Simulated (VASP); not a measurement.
# SiOs (Pm-3m) in VASP: notebook

One crystal, SiOs, is run at these levels: PBEsol, PBE; tasks: single point.

All numbers are computed with VASP 6.6.1; they aren't measurements. Logs are shortened: lines on timing, memory, paths and dates and some standing lists are left out, and cuts for length are marked.

## 1. Starting point

Symmetry: Pm-3m, No. 221, cubic system. The conventional cell has a = 2.938 Å, b = 2.938 Å, c = 2.938 Å, α = 90.00°, β = 90.00°, γ = 90.00°. Os (site symmetry m-3m) has 8 Si at 2.54 Å as nearest neighbours. Si (site symmetry m-3m) is surrounded by 8 Os at 2.54 Å.

The cell comes from a database or a generator and needn't be the stable form of this composition.

## 2. Single point, PBEsol

INCAR reads:

```
SYSTEM = SiOs
PREC = Accurate
ENCUT = 500
EDIFF = 1E-6
ISMEAR = 0
SIGMA = 0.1
LREAL = .False.
LASPH = .True.
NELM = 100
ALGO = Normal
ISIF = 2
LWAVE = .False.
LCHARG = .False.
GGA = PS
```

KPOINTS reads:

```
Automatic mesh
0
Gamma
  9 9 9
  0 0 0
```

POSCAR reads:

```
SiOs
2.9378
    0.999996255702      0.000000000000      0.000000000000
    0.000000000000      0.999996255702      0.000000000000
    0.000000000000      0.000000000000      0.999996255702
Os Si
1 1
Direct
    0.0000000000      0.0000000000      0.0000000000
    0.5000000000      0.5000000000      0.5000000000
```

Potentials or basis: VASP PAW PBE potentials, release 64 (Os, Si).

Launch:

```bash
$ cat potpaw_PBE.64/Os/POTCAR potpaw_PBE.64/Si/POTCAR > POTCAR
$ mpirun -np 1 vasp_std > vasp.out
```

OUTCAR:

```text
SYSTEM = SiOs
   PREC = Accurate
   ENCUT = 500
   EDIFF = 1E-6
   ISMEAR = 0
   LREAL = .False.
   LASPH = .True.
   NELM = 100
   ISIF = 2
   GGA = PS

 ion  position               nearest neighbor table
   1  0.000  0.000  0.000-   2 2.54   2 2.54   2 2.54   2 2.54   2 2.54   2 2.54   2 2.54   2 2.54

   2  0.500  0.500  0.500-   1 2.54   1 2.54   1 2.54   1 2.54   1 2.54   1 2.54   1 2.54   1 2.54

  LATTYP: Found a simple cubic cell.
 ALAT       =     2.9377890000

  Lattice vectors:

 A1 = (   2.9377890000,   0.0000000000,   0.0000000000)
 A2 = (   0.0000000000,   2.9377890000,   0.0000000000)
 A3 = (   0.0000000000,   0.0000000000,   2.9377890000)

Analysis of symmetry for initial positions (statically):
=====================================================================
 Subroutine PRICEL returns:
 Original cell was already a primitive cell.

 Routine SETGRP: Setting up the symmetry group for a
 simple cubic supercell.

 Subroutine GETGRP returns: Found 48 space group operations
 (whereof 48 operations were pure point group operations)
 out of a pool of 48 trial point group operations.

The static configuration has the point symmetry O_h .

Analysis of symmetry for dynamics (positions and initial velocities):
=====================================================================
 Subroutine PRICEL returns:
 Original cell was already a primitive cell.

 Routine SETGRP: Setting up the symmetry group for a
 simple cubic supercell.

 Subroutine GETGRP returns: Found 48 space group operations
 (whereof 48 operations were pure point group operations)
 out of a pool of 48 trial point group operations.

The dynamic configuration has the point symmetry O_h .

 Subroutine INISYM returns: Found 48 space group operations
 (whereof 48 operations are pure point group operations),
 and found     1 'primitive' translations

----------------------------------------------------------------------------------------

                                     Primitive cell

  volume of cell :      25.3549

  direct lattice vectors                    reciprocal lattice vectors
     2.937789000  0.000000000  0.000000000     0.340392043  0.000000000  0.000000000
     0.000000000  2.937789000  0.000000000     0.000000000  0.340392043  0.000000000
     0.000000000  0.000000000  2.937789000     0.000000000  0.000000000  0.340392043

  length of vectors
     2.937789000  2.937789000  2.937789000     0.340392043  0.340392043  0.340392043

  position of ions in fractional coordinates (direct lattice)
     0.000000000  0.000000000  0.000000000
     0.500000000  0.500000000  0.500000000

  ion indices of the primitive-cell ions
   primitive index   ion index
                 1           1
                 2           2

----------------------------------------------------------------------------------------

 KPOINTS: Automatic mesh

Automatic generation of k-mesh.
 Grid dimensions read from file:
 generate k-points for:    9    9    9

 Generating k-lattice:

  Cartesian coordinates                     Fractional coordinates (reciprocal lattice)
     0.037821338  0.000000000  0.000000000     0.111111111  0.000000000  0.000000000
     0.000000000  0.037821338  0.000000000     0.000000000  0.111111111  0.000000000
     0.000000000  0.000000000  0.037821338     0.000000000  0.000000000  0.111111111

  Length of vectors
     0.037821338  0.037821338  0.037821338

  Shift w.r.t. Gamma in fractional coordinates (k-lattice)
     0.000000000  0.000000000  0.000000000

 Subroutine IBZKPT returns following result:
 ===========================================

 Found     35 irreducible k-points:

 Following reciprocal coordinates:
            Coordinates               Weight
  0.000000  0.000000  0.000000      1.000000
  0.111111  0.000000  0.000000      6.000000
  0.222222  0.000000  0.000000      6.000000
  0.333333  0.000000  0.000000      6.000000
  0.444444  0.000000  0.000000      6.000000
  0.111111  0.111111  0.000000     12.000000
[... 27 lines left out ...]
  0.444444  0.444444  0.333333     24.000000
  0.444444  0.444444  0.444444      8.000000
   k-points           NKPTS =     35   k-points in BZ     NKDIM =     35   number of bands    NBANDS=     10
   number of dos      NEDOS =    301   number of ions     NIONS =      2
   total plane-waves  NPLWV =  13824
   dimension x,y,z NGX =    24 NGY =   24 NGZ =   24
   dimension x,y,z NGXF=    48 NGYF=   48 NGZF=   48
   ions per type =               1   1
   NGX,Y,Z   is equivalent  to a cutoff of  13.58, 13.58, 13.58 a.u.
   NGXF,Y,Z  is equivalent  to a cutoff of  27.16, 27.16, 27.16 a.u.
 SYSTEM =  SiOs
   PREC   = accura    normal or accurate (medium, high low for compatibility)
   ISTART =      0    job   : 0-new  1-cont  2-samecut
   ICHARG =      2    charge: 1-file 2-atom 10-const
   ISPIN  =      1    spin polarized calculation?
   LNONCOLLINEAR =      F non collinear calculations
   LSORBIT =      F    spin-orbit coupling
[... 67 lines left out ...]
      6      10.6625      2.00000
      7      13.4528      0.00000
      8      13.4528      0.00000
      9      13.4528      0.00000
     10      20.5871      0.00000

 k-point     2 :       0.1111    0.0000    0.0000
  band No.  band energies     occupation
      1      -2.6751      2.00000
      2       5.5879      2.00000
      3       5.6790      2.00000
      4      10.0134      2.00000
      5      10.0134      2.00000
      6      10.7113      2.00000
      7      12.6520      0.00000
      8      14.2644      0.00000
      9      14.2644      0.00000
     10      20.3938      0.00000

 k-point     3 :       0.2222    0.0000    0.0000
  band No.  band energies     occupation
      1      -1.9304      2.00000
      2       5.2865      2.00000
      3       5.9683      2.00000
      4       8.9804      2.00000
      5       8.9805      2.00000
      6      10.8382      2.00000
      7      11.7027      0.00006
      8      15.8080      0.00000
      9      15.8080      0.00000
     10      18.8189      0.00000

 k-point     4 :       0.3333    0.0000    0.0000
  band No.  band energies     occupation
      1      -0.7624      2.00000
      2       4.1387      2.00000
      3       6.3393      2.00000
      4       8.1673      2.00000
      5       8.1673      2.00000
      6      10.9888      2.00000
      7      11.9256      0.00000
      8      17.3444      0.00000
      9      17.5455      0.00000
     10      17.5455      0.00000

 k-point     5 :       0.4444    0.0000    0.0000
  band No.  band energies     occupation
      1       0.7360      2.00000
      2       2.4628      2.00000
      3       6.6134      2.00000
      4       7.7336      2.00000
      5       7.7336      2.00000
      6      11.0909      2.00000
      7      12.7206      0.00000
      8      16.4675      0.00000
      9      19.3975      0.00000
     10      19.3975      0.00000

 k-point     6 :       0.1111    0.1111    0.0000
  band No.  band energies     occupation
      1      -2.4236      2.00000
      2       5.6922      2.00000
      3       5.7155      2.00000
      4       9.3301      2.00000
      5       9.8416      2.00000
      6      10.3962      2.00000
      7      13.2391      0.00000
      8      13.6099      0.00000
      9      14.9603      0.00000
     10      20.2530      0.00000
[... 326 lines left out ...]
 k-point    32 :       0.3333    0.3333    0.3333
  band No.  band energies     occupation
      1       1.8268      2.00000
      2       4.7365      2.00000
      3       4.7365      2.00000
      4       8.3880      2.00000
      5       9.4732      2.00000
      6       9.4732      2.00000
      7      11.8500      0.00000
      8      15.5092      0.00000
      9      15.5092      0.00000
     10      18.4874      0.00000

 k-point    33 :       0.4444    0.3333    0.3333
  band No.  band energies     occupation
      1       2.2965      2.00000
      2       4.3664      2.00000
      3       4.3803      2.00000
      4       9.0307      2.00000
      5       9.5832      2.00000
      6      10.7107      2.00000
      7      11.1106      1.99999
      8      13.8074      0.00000
      9      16.8903      0.00000
     10      18.6427      0.00000

 k-point    34 :       0.4444    0.4444    0.3333
  band No.  band energies     occupation
      1       2.6493      2.00000
      2       4.1023      2.00000
      3       4.1586      2.00000
      4       9.4357      2.00000
      5       9.6830      2.00000
      6      11.4177      1.01362
      7      11.4893      0.31946
      8      13.6655      0.00000
      9      15.4933      0.00000
     10      18.7444      0.00000

 k-point    35 :       0.4444    0.4444    0.4444
  band No.  band energies     occupation
      1       3.2846      2.00000
      2       3.7483      2.00000
      3       3.7483      2.00000
      4       8.3339      2.00000
      5      11.7619      0.00000
      6      11.7619      0.00000
      7      12.2213      0.00000
      8      14.4002      0.00000
      9      14.4002      0.00000
     10      19.0195      0.00000

------------------------ aborting loop because EDIFF is reached ----------------------------------------

  FORCE on cell =-STRESS in cart. coord.  units (eV):
  Direction    XX          YY          ZZ          XY          YZ          ZX
  --------------------------------------------------------------------------------------
  -------------------------------------------------------------------------------------
  Total        0.0373047      0.0373047      0.0373047      0.0000000      0.0000000      0.0000000
  in kB        2.3572879      2.3572879      2.3572879      0.0000000      0.0000000      0.0000000
  external PRESSURE =       2.3572879 kB  Pullay stress =       0.0000000 kB

 VOLUME and BASIS-vectors are now :
 -----------------------------------------------------------------------------
  energy-cutoff  :      500.00
  volume of cell :       25.35
      direct lattice vectors                 reciprocal lattice vectors
     2.937789000  0.000000000  0.000000000     0.340392043  0.000000000  0.000000000
     0.000000000  2.937789000  0.000000000     0.000000000  0.340392043  0.000000000
     0.000000000  0.000000000  2.937789000     0.000000000  0.000000000  0.340392043

 POSITION                                       TOTAL-FORCE (eV/Angst)
 -----------------------------------------------------------------------------------
      0.00000      0.00000      0.00000         0.000000      0.000000      0.000000
      1.46889      1.46889      1.46889         0.000000      0.000000      0.000000
 -----------------------------------------------------------------------------------
    total drift:                               -0.000000      0.000000      0.000000

  FREE ENERGIE OF THE ION-ELECTRON SYSTEM (eV)
  ---------------------------------------------------
  free  energy   TOTEN  =       -18.8138628807 eV

  energy  without entropy=      -18.8108715706  energy(sigma->0) =      -18.81236723
```

Wall time 5.9 s (1 thread of AMD EPYC 9R45 (Zen 5), shared host); peak memory 0.11 GiB.

Results:

| Quantity | Value |
| --- | --- |
| Free energy | -18.8139 eV |
| Pressure | 0.2 GPa |
| Band gap on the k mesh | none (metal or under the smearing width) |

Caveat: the PAW data sets were made with another functional, which shifts forces and pressure a little. The run has no spin-orbit coupling, so splittings on Os are missing.

## 3. Single point, PBEsol

run.py reads:

```python
from ase.calculators.vasp import Vasp
from ase.dft.bandgap import bandgap
from ase.io import read

atoms = read('SiOs.cif', primitive_cell=True, subtrans_included=False)
calc = Vasp(
    directory='calc',
    xc='pbesol',
    pp='PBE',
    setups='minimal',
    prec='Accurate',
    encut=500,
    ediff=1e-06,
    ismear=0,
    sigma=0.1,
    lreal=False,
    lasph=True,
    nelm=100,
    algo='Normal',
    isif=2,
    lwave=False,
    lcharg=False,
    kpts=[9, 9, 9],
    gamma=True,
)
atoms.calc = calc

print('energy (eV):', atoms.get_potential_energy())
print('free energy (eV):', atoms.get_potential_energy(force_consistent=True))
print('forces (eV/A):')
print(atoms.get_forces())
print('stress (eV/A^3, Voigt):', atoms.get_stress())
print('Fermi level (eV):', calc.get_fermi_level())
gap, top, bottom = bandgap(calc)
print('band gap (eV):', gap, 'from (spin, k, band)', top, 'to', bottom)
```

SiOs.cif reads:

```cif
data_SiOs
_cell_length_a 2.93778900
_cell_length_b 2.93778900
_cell_length_c 2.93778900
_cell_angle_alpha 90.00000000
_cell_angle_beta 90.00000000
_cell_angle_gamma 90.00000000
_space_group_name_H-M_alt 'Pm-3m'
_space_group_name_Hall '-P 4 2 3'
_space_group_IT_number 221
loop_
_space_group_symop_operation_xyz
'x,y,z'
'-x,-y,-z'
'-y,x,z'
'y,-x,-z'
'-x,-y,z'
'x,y,-z'
'y,-x,z'
'-y,x,-z'
'x,-y,-z'
'-x,y,z'
'-y,-x,-z'
'y,x,z'
'-x,y,-z'
'x,-y,z'
'y,x,-z'
'-y,-x,z'
'z,x,y'
'-z,-x,-y'
'z,-y,x'
'-z,y,-x'
'z,-x,-y'
'-z,x,y'
'z,y,-x'
'-z,-y,x'
'-z,x,-y'
'z,-x,y'
'-z,-y,-x'
'z,y,x'
'-z,-x,y'
'z,x,-y'
'-z,y,x'
'z,-y,-x'
'y,z,x'
'-y,-z,-x'
'x,z,-y'
'-x,-z,y'
'-y,z,-x'
'y,-z,x'
'-x,z,y'
'x,-z,-y'
'-y,-z,x'
'y,z,-x'
'-x,-z,-y'
'x,z,y'
'y,-z,-x'
'-y,z,x'
'x,-z,y'
'-x,z,-y'
loop_
_atom_site_label
_atom_site_type_symbol
_atom_site_symmetry_multiplicity
_atom_site_Wyckoff_symbol
_atom_site_fract_x
_atom_site_fract_y
_atom_site_fract_z
_atom_site_occupancy
Os1 Os 1 a 0.0000000000 0.0000000000 0.0000000000 1
Si1 Si 1 b 0.5000000000 0.5000000000 0.5000000000 1
```

Potentials or basis: VASP PAW PBE potentials, release 64 (Os, Si).

Launch:

```bash
$ python run.py
```

Run time: 8.4 s. Hardware: 1 thread of AMD EPYC 9R45 (Zen 5), shared host; peak memory 0.11 GiB.

Results (log left out):

* Free energy: -18.8139 eV
* Pressure: 0.2 GPa
* Band gap on the k mesh: none (metal or under the smearing width)

Levels at points of the mesh, in eV from the Fermi level:
| k point | band 4 | band 5 | band 6 | band 7 | band 8 | band 9 |
| --- | --- | --- | --- | --- | --- | --- |
| (0.00, 0.00, 0.00) | -0.76 | -0.76 | -0.76 | 2.03 | 2.03 | 2.03 |

Caveat: the PAW data sets were made with another functional, which shifts forces and pressure a little. The run has no spin-orbit coupling, so splittings on Os are missing.

## 4. Single point, PBE

INCAR reads:

```
SYSTEM = SiOs
PREC     = Accurate       ! precision mode
ENCUT    = 520            ! plane-wave cutoff, eV
EDIFF    = 1E-6           ! SCF threshold, eV
ISMEAR   = 0              ! smearing method
SIGMA    = 0.1            ! smearing width, eV
LREAL    = .FALSE.        ! projectors in reciprocal space
LASPH    = .TRUE.         ! aspherical terms in the spheres
NELM     = 80             ! most SCF steps
ALGO     = Fast           ! electronic algorithm
ISIF     = 2              ! what is computed and relaxed
LWAVE    = .FALSE.        ! write WAVECAR
LCHARG   = .FALSE.        ! write CHGCAR
GGA      = PE             ! functional
```

KPOINTS reads:

```
regular mesh
0
G
  9 9 9
  0 0 0
```

POSCAR is that of step 2.

Potentials or basis: VASP PAW PBE potentials, release 64 (Os_pv, Si).

Launch:

```bash
$ cat potpaw_PBE.64/Os_pv/POTCAR potpaw_PBE.64/Si/POTCAR > POTCAR
$ mpirun -np 1 vasp_std > vasp.out
```

Run time: 8.4 s. Hardware: 1 thread of AMD EPYC 9R45 (Zen 5), shared host; peak memory 0.11 GiB.

The run converged. Its results:

- Free energy: -17.3147 eV
- Pressure: 7.1 GPa
- Band gap on the k mesh: none (metal or under the smearing width)

Levels at points of the mesh, in eV from the Fermi level:
| k point | band 7 | band 8 | band 9 | band 10 | band 11 | band 12 |
| --- | --- | --- | --- | --- | --- | --- |
| (0.00, 0.00, 0.00) | -0.78 | -0.78 | -0.78 | 2.01 | 2.01 | 2.01 |

Spin-orbit coupling is left out, which matters for the levels of Os.

## 5. Single point, PBE

Changes to run.py since step 3:

```diff
@@ -2,12 +2,19 @@
 from ase.dft.bandgap import bandgap
-from ase.io import read
+from ase.spacegroup import crystal
 
-atoms = read('SiOs.cif', primitive_cell=True, subtrans_included=False)
+atoms = crystal(
+    ['Os', 'Si'],
+    basis=[[0.0, 0.0, 0.0], [0.5, 0.5, 0.5]],
+    spacegroup=221,
+    setting=1,
+    cellpar=[2.937789, 2.937789, 2.937789, 90.0, 90.0, 90.0],
+    primitive_cell=True,
+)
 calc = Vasp(
     directory='calc',
-    xc='pbesol',
+    xc='pbe',
     pp='PBE',
-    setups='minimal',
+    setups='materialsproject',
     prec='Accurate',
-    encut=500,
+    encut=520,
     ediff=1e-06,
@@ -17,4 +24,4 @@
     lasph=True,
-    nelm=100,
-    algo='Normal',
+    nelm=80,
+    algo='Fast',
     isif=2,
```

Launch:

```bash
$ python run.py
```

It took 13 s on 1 thread of AMD EPYC 9R45 (Zen 5), shared host; peak memory 0.11 GiB.

It converged, with:

- Free energy: -17.3147 eV
- Pressure: 7.1 GPa
- Band gap on the k mesh: none (metal or under the smearing width)

Levels at points of the mesh, in eV from the Fermi level:
```
           k point  band 5  band 6  band 7  band 8  band 9  band 10  band 11  band 12  band 13
(0.00, 0.00, 0.00)   -5.83   -5.83   -0.78   -0.78   -0.78     2.01     2.01     2.01     9.19
```

The run has no spin-orbit coupling, so splittings on Os are missing.

## 6. Summary

| level | potentials or basis | cutoff (eV) | further INCAR settings | gap on the mesh (eV) | pressure (GPa) |
| --- | --- | --- | --- | --- | --- |
| PBEsol | VASP PAW PBE potentials, release 64 (Os, Si) | 500 | ALGO = Normal; EDIFF = 1e-06 | none | 0.2 |
| PBEsol | VASP PAW PBE potentials, release 64 (Os, Si) | 500 | ALGO = Normal; EDIFF = 1.00e-06 | none | 0.2 |
| PBE | VASP PAW PBE potentials, release 64 (Os_pv, Si) | 520 | ALGO = Fast; EDIFF = 1e-06 | none | 7.1 |
| PBE | VASP PAW PBE potentials, release 64 (Os_pv, Si) | 520 | ALGO = Fast; EDIFF = 1.00e-06 | none | 7.1 |

Alike in all rows: task single point; no spin polarisation; cell as given; k mesh 9 × 9 × 9; smearing gaussian 0.1 eV.

Caveats: the PAW data sets were made with another functional, which shifts forces and pressure a little (some runs).

Absolute energies hang on the potentials; compare differences alone.
